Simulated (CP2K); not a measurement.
# SrFeO3 (Pm-3m) in CP2K: reference runs

How does SrFeO3 come out in PBEsol? The cell is run as given.

All numbers are computed with CP2K 2026.2; they aren't measurements. Logs are shortened: lines on timing, memory, paths and dates and some standing lists are left out, and cuts for length are marked.

### Step 1. Starting point

The structure is cubic, space group Pm-3m (No. 221). The conventional cell has a = 3.829 Å, b = 3.829 Å, c = 3.829 Å, α = 90.00°, β = 90.00°, γ = 90.00°. Sr (site symmetry m-3m) is surrounded by 12 O at 2.71 Å. Around Fe (site symmetry m-3m) lie 6 O at 1.91 Å. O (site symmetry 4/mmm) has 2 Fe at 1.91 Å as nearest neighbours.

The cell is a database's computed one.

### Step 2. Single point, PBEsol, collinear spin, ferromagnetic start

Contents of srfeo3_scf.inp:

```
&GLOBAL
  PROJECT srfeo3_scf
  RUN_TYPE ENERGY_FORCE
  PRINT_LEVEL LOW
&END GLOBAL
&FORCE_EVAL
  METHOD QS
  STRESS_TENSOR ANALYTICAL
  &DFT
    BASIS_SET_FILE_NAME BASIS_MOLOPT_UZH
    POTENTIAL_FILE_NAME POTENTIAL_UZH
    UKS T
    MULTIPLICITY 5
    &MGRID
      CUTOFF 600
      REL_CUTOFF 60
      NGRIDS 5
    &END MGRID
    &QS
      METHOD GPW
      EPS_DEFAULT 1.0E-10
    &END QS
    &KPOINTS
      SCHEME MONKHORST-PACK 7 7 7
      GAMMA_CENTERED T
      SYMMETRY T
      SYMMETRY_BACKEND SPGLIB
    &END KPOINTS
    &SCF
      SCF_GUESS ATOMIC
      EPS_SCF 1.0E-6
      MAX_SCF 150
      ADDED_MOS 19 23
      CHOLESKY OFF
      EPS_EIGVAL 1.0E-7
      &DIAGONALIZATION ON
        ALGORITHM STANDARD
      &END DIAGONALIZATION
      &MIXING ON
        METHOD PULAY_MIXING
        ALPHA 0.4
        BETA 1.5
        NBUFFER 6
      &END MIXING
      &SMEAR ON
        METHOD FERMI_DIRAC
        ELECTRONIC_TEMPERATURE 580.23
      &END SMEAR
    &END SCF
    &XC
      &XC_FUNCTIONAL
        &PBE
          PARAMETRIZATION PBESOL
        &END PBE
      &END XC_FUNCTIONAL
    &END XC
    &PRINT
      &KPOINTS ON
      &END KPOINTS
      &MULLIKEN ON
      &END MULLIKEN
      &MO ON
        ENERGIES T
        OCCUPATION_NUMBERS T
        &EACH
          QS_SCF 0
        &END EACH
        ADD_LAST NUMERIC
      &END MO
      &LOWDIN ON
      &END LOWDIN
      &HIRSHFELD ON
        SHAPE_FUNCTION DENSITY
      &END HIRSHFELD
      &E_DENSITY_CUBE ON
        STRIDE 2
      &END E_DENSITY_CUBE
      &V_HARTREE_CUBE ON
        STRIDE 2
      &END V_HARTREE_CUBE
      &ELF_CUBE ON
        STRIDE 2
      &END ELF_CUBE
    &END PRINT
  &END DFT
  &SUBSYS
    &CELL
      A 3.8288137933 0.0000000000 0.0000000000
      B 0.0000000000 3.8288137933 0.0000000000
      C 0.0000000000 0.0000000000 3.8288137933
      PERIODIC XYZ
    &END CELL
    &COORD
      SCALED
      Sr  0.0000000000 0.0000000000 0.0000000000
      Fe  0.5000000000 0.5000000000 0.5000000000
      O   0.5000000000 0.5000000000 0.0000000000
      O   0.5000000000 0.0000000000 0.5000000000
      O   0.0000000000 0.5000000000 0.5000000000
    &END COORD
    &KIND Sr
      BASIS_SET TZVP-MOLOPT-PBE-GTH-q10
      POTENTIAL GTH-PBE-q10
    &END KIND
    &KIND Fe
      BASIS_SET TZVP-MOLOPT-PBE-GTH-q16
      POTENTIAL GTH-PBE-q16
      MAGNETIZATION 3.0
    &END KIND
    &KIND O
      BASIS_SET TZVP-MOLOPT-PBE-GTH-q6
      POTENTIAL GTH-PBE-q6
    &END KIND
    &PRINT
      &ATOMIC_COORDINATES ON
      &END ATOMIC_COORDINATES
      &CELL ON
      &END CELL
      &SYMMETRY ON
      &END SYMMETRY
    &END PRINT
  &END SUBSYS
  &PRINT
    &FORCES ON
    &END FORCES
    &STRESS_TENSOR ON
    &END STRESS_TENSOR
  &END PRINT
&END FORCE_EVAL
```

Potentials or basis: POTENTIAL_UZH Sr GTH-PBE-q10, Fe GTH-PBE-q16, O GTH-PBE-q6; TZVP-MOLOPT-PBE-GTH basis.

Launch:

```bash
$ OMP_NUM_THREADS=1 mpirun -n 4 cp2k.psmp -i srfeo3_scf.inp -o srfeo3_scf.out
```

srfeo3_scf.out:

```text

 CP2K| version string:                                       CP2K version 2026.2
 CP2K| Input file name                                            srfeo3_scf.inp

 GLOBAL| Force Environment number                                              1
 GLOBAL| Basis set file name                                    BASIS_MOLOPT_UZH
 GLOBAL| Potential file name                                       POTENTIAL_UZH
 GLOBAL| MM Potential file name                                     MM_POTENTIAL
 GLOBAL| Coordinate file name                                      __STD_INPUT__
 GLOBAL| Method name                                                        CP2K
 GLOBAL| Project name                                                 srfeo3_scf
 GLOBAL| Run type                                                   ENERGY_FORCE
 GLOBAL| FFT library                                                       FFTW3
 GLOBAL| Diagonalization library                                       ScaLAPACK
 GLOBAL| Cholesky decomposition library                                ScaLAPACK
 GLOBAL| DGEMM library                                                      BLAS
 GLOBAL| Direct generalized diagonalization requested                          F
 GLOBAL| Matrix multiplication library                                 ScaLAPACK
 GLOBAL| Global print level                                                  LOW
 GLOBAL| Total number of message passing processes                             4
 GLOBAL| Number of threads for this process                                    1
 GLOBAL| CPU model name                                 Intel(R) Xeon(R) 6975P-C

 CELL| Volume [angstrom^3]:                                            56.129702
 CELL| Vector a [angstrom]:       3.829     0.000     0.000   |a| =     3.828814
 CELL| Vector b [angstrom]:       0.000     3.829     0.000   |b| =     3.828814
 CELL| Vector c [angstrom]:       0.000     0.000     3.829   |c| =     3.828814
 CELL| Angle (b,c), alpha [degree]:                                    90.000000
 CELL| Angle (a,c), beta  [degree]:                                    90.000000
 CELL| Angle (a,b), gamma [degree]:                                    90.000000
 CELL| Numerically orthorhombic:                                             YES
 CELL| Periodicity                                                           XYZ

 CELL_REF| Volume [angstrom^3]:                                        56.129702
 CELL_REF| Vector a [angstrom     3.829     0.000     0.000   |a| =     3.828814
 CELL_REF| Vector b [angstrom     0.000     3.829     0.000   |b| =     3.828814
 CELL_REF| Vector c [angstrom     0.000     0.000     3.829   |c| =     3.828814
 CELL_REF| Angle (b,c), alpha [degree]:                                90.000000
 CELL_REF| Angle (a,c), beta  [degree]:                                90.000000
 CELL_REF| Angle (a,b), gamma [degree]:                                90.000000
 CELL_REF| Numerically orthorhombic:                                         YES
 CELL_REF| Periodicity                                                       XYZ

[... 8 lines left out ...]
 TOTAL NUMBERS AND MAXIMUM NUMBERS

  Total number of            - Atomic kinds:                                   3
                             - Atoms:                                          5
                             - Shell sets:                                     5
                             - Shells:                                        39
                             - Primitive Cartesian functions:                 27
                             - Cartesian basis functions:                    111
                             - Spherical basis functions:                    101

  Maximum angular momentum of- Orbital basis functions:                        3
                             - Local part of the GTH pseudopotential:          2
                             - Non-local part of the GTH pseudopotential:      3

 MODULE QUICKSTEP: ATOMIC COORDINATES IN ANGSTROM

   Atom Kind Element         X             Y             Z       Z(eff)     Mass
      1    1 Sr   38      0.000000      0.000000      0.000000  10.0000  87.6200
      2    2 Fe   26      1.914407      1.914407      1.914407  16.0000  55.8450
      3    3 O     8      1.914407      1.914407      0.000000   6.0000  15.9994
      4    3 O     8      1.914407      0.000000      1.914407   6.0000  15.9994
      5    3 O     8      0.000000      1.914407      1.914407   6.0000  15.9994

 Crystal Symmetry Information
       International Symbol:                                               Pm-3m
       Point Group Symbol:                                                  m-3m
       Schoenflies Symbol:                                                  Oh^1
       Number of Symmetry Operations:                                         48

 SCF PARAMETERS         Density guess:                                    ATOMIC
                        --------------------------------------------------------
                        max_scf:                                             150
                        max_scf_history:                                       0
                        max_diis:                                              4
[... 5 lines left out ...]
                        --------------------------------------------------------
                        level_shift [a.u.]:                             0.000000
                        added MOs                                        19   23
[... 74 lines left out ...]
     8 Pulay/Diag. 0.40E+00    1.7     0.00078683      -202.1444627077 -2.89E-02
     9 Pulay/Diag. 0.40E+00    1.7     0.00036733      -202.1433524974  1.11E-03
    10 Pulay/Diag. 0.40E+00    1.7     0.00006366      -202.1426939913  6.59E-04
    11 Pulay/Diag. 0.40E+00    1.7     0.00037784      -202.1420886018  6.05E-04
[... 15 lines left out ...]
    27 Pulay/Diag. 0.40E+00    1.7     0.00003680      -202.1418404847  1.48E-04
    28 Pulay/Diag. 0.40E+00    1.7     0.00021021      -202.1417843772  5.61E-05
    29 Pulay/Diag. 0.40E+00    1.7     0.00001372      -202.1426939251 -9.10E-04
    30 Pulay/Diag. 0.40E+00    1.7     0.00000446      -202.1427521532 -5.82E-05
    31 Pulay/Diag. 0.40E+00    1.7     0.00004167      -202.1427636465 -1.15E-05
    32 Pulay/Diag. 0.40E+00    1.7     0.00003067      -202.1427534253  1.02E-05
    33 Pulay/Diag. 0.40E+00    1.7     0.00002377      -202.1427511995  2.23E-06
    34 Pulay/Diag. 0.40E+00    1.7     0.00000969      -202.1427344366  1.68E-05
    35 Pulay/Diag. 0.40E+00    1.7     0.00002837      -202.1427991005 -6.47E-05
    36 Pulay/Diag. 0.40E+00    1.7     0.00000096      -202.1424974896  3.02E-04

  *** SCF run converged in    36 steps ***

  Electronic density on regular grids:        -43.9999999978        0.0000000022
  Core density on regular grids:               43.9999999983       -0.0000000017
  Total charge density on r-space grids:        0.0000000004
  Total charge density g-space grids:           0.0000000004

  Overlap energy of the core charge distribution:               0.00000000000001
  Self energy of the core charge distribution:               -384.31046793642224
  Core Hamiltonian energy:                                    104.15117797262143
  Hartree energy:                                             105.83755776017017
  Exchange-correlation energy:                                -27.82044429683930
  Electronic entropic energy:                                  -0.00032098890398
  Fermi energy:                                                 0.31209438534191

  Total energy:                                              -202.14249748959622
  Total energy (extrapolated to T->0):                       -202.14233699514423

 MO| ALPHA EIGENVALUES AND OCCUPATION NUMBERS FOR K POINT 1
 MO|
 MO|  Index      Eigenvalue [a.u.]        Eigenvalue [eV]             Occupation
 MO|      1              -3.012874             -81.984470               1.000000
 MO|      2              -1.764681             -48.019420               1.000000
 MO|      3              -1.764680             -48.019382               1.000000
 MO|      4              -1.764680             -48.019382               1.000000
 MO|      5              -0.886621             -24.126185               1.000000
 MO|      6              -0.335094              -9.118372               1.000000
[... 476 lines left out ...]
 MO|     42               1.255633              34.167499               0.000000
 MO|     43               1.337715              36.401087               0.000000
 MO| Sum:                                                              19.999999
 MO| E(Fermi):            0.312094 a.u.          8.492520 eV

  Integrated spin density:                                          3.7926578147
  Integrated absolute spin density:                                 3.8227908023

 The sum of alpha and beta density is written in Cube    file format to the file:

 srfeo3_scf-ELECTRON_DENSITY-1_0.cube

 The spin density is written in Cube    file format to the file:

 srfeo3_scf-SPIN_DENSITY-1_0.cube

 !-----------------------------------------------------------------------------!
                     Mulliken Population Analysis

 #  Atom  Element  Kind  Atomic population (alpha,beta) Net charge  Spin moment
       1     Sr       1         4.253487     4.205877     1.540637     0.047610
       2     Fe       2         8.939356     5.702421     1.358223     3.236934
       3     O        3         3.567829     3.398458    -0.966287     0.169371
       4     O        3         3.567829     3.398458    -0.966287     0.169371
       5     O        3         3.567829     3.398458    -0.966287     0.169371
 # Total charge and spin       23.896329    20.103671    -0.000000     3.792658

 !-----------------------------------------------------------------------------!

 !-----------------------------------------------------------------------------!
                           Hirshfeld Charges

  #Atom  Element  Kind  Ref Charge     Population       Spin moment  Net charge
      1       Sr     1      10.000    4.896   4.818            0.078      0.286
      2       Fe     2      16.000    9.334   6.276            3.058      0.389
      3       O      3       6.000    3.222   3.003            0.219     -0.225
      4       O      3       6.000    3.222   3.003            0.219     -0.225
      5       O      3       6.000    3.222   3.003            0.219     -0.225

  Total Charge                                                            0.000
 !-----------------------------------------------------------------------------!

 LOWDIN POPULATION ANALYSIS

 #  Atom  Element  Kind  Atomic population (alpha,beta) Net charge  Spin moment
       1     Sr       1         4.204288     4.173856     1.621857     0.030432
       2     Fe       2        10.353638     7.206834    -1.560472     3.146804
       3     O        3         3.222753     3.085963    -0.308717     0.136790
       4     O        3         3.072030     2.890116     0.037853     0.181914
       5     O        3         3.043619     2.746902     0.209478     0.296717
 # Total charge and spin       23.896329    20.103671    -0.000000     3.792658

               ----- ELF is computed on the real space grid -----

 ELF is written in Cube    file format to the file:

 srfeo3_scf-ELF_S1-1_0.cube

 ELF is written in Cube    file format to the file:

 srfeo3_scf-ELF_S2-1_0.cube

 ENERGY| Total FORCE_EVAL ( QS ) energy [hartree]           -202.142072603988197

 FORCES| Atomic forces [hartree/bohr]
 FORCES|   Atom     x               y               z               |f|
 FORCES|      1 -6.65954211E-09 -1.02481335E-08  5.49798027E-09   1.34015495E-08
 FORCES|      2 -1.82528723E-07 -1.65885726E-07  3.13832082E-08   2.48635707E-07
 FORCES|      3 -3.26426478E-05 -1.11988311E-05  3.57655349E-06   3.46950718E-05
 FORCES|      4  2.17472952E-05 -1.28423215E-05  1.22022379E-05   2.80493258E-05
 FORCES|      5 -1.36392786E-05 -8.83511415E-06 -1.20884736E-06   1.62957196E-05
 FORCES| Sum    -2.47238196E-05 -3.30524005E-05  1.46068252E-05
 FORCES| Total atomic force                                       4.37845609E-05

 STRESS| Analytical stress tensor [bar]
 STRESS|                        x                   y                   z
 STRESS|      x       -1.40647615200E+04   4.60216446899E-03   4.64379903202E-03
 STRESS|      y        4.60216446899E-03  -1.40647327041E+04   4.64705655854E-03
 STRESS|      z        4.64379903202E-03   4.64705655854E-03  -1.40647534579E+04
 STRESS| 1/3 Trace                                            -1.40647492273E+04
 STRESS| Determinant                                          -2.78224890055E+12

 STRESS| Eigenvectors and eigenvalues of the analytical stress tensor [bar]
 STRESS|                        1                   2                   3
 STRESS| Eigenvalues  -1.40647638198E+04  -1.40647531403E+04  -1.40647307219E+04
 STRESS|      x           0.922532912160      0.342502434513      0.177834497031
 STRESS|      y          -0.080034962917     -0.280991287374      0.956367241770
 STRESS|      z          -0.377528052855      0.896513234020      0.231811540987
```

Wall time 71 s (4 MPI ranks of Intel Xeon 6975P-C (Granite Rapids), shared host).

What came out:

| Property | Result |
| --- | --- |
| Free energy | -5500.5655 eV |
| Pressure | -1.4 GPa |
| Net moment | 3.79 μB per cell |
| Absolute moment | 3.82 μB per cell |
| Site moments | Sr +0.05; Fe +3.24; O +0.17 μB |
| Mulliken charges | Sr +1.54; Fe +1.36; O -0.97 e |
| Hirshfeld charges | Sr +0.29; Fe +0.39; O -0.23 e |

Caveat: Mulliken charges move with the basis; the potentials were made for another functional, which shifts forces and pressure; the basis of atomic orbitals isn't converged, which shifts pressures, moduli and gaps; a cell with one magnetic atom can't hold antiferromagnetic order, which such compounds often take.
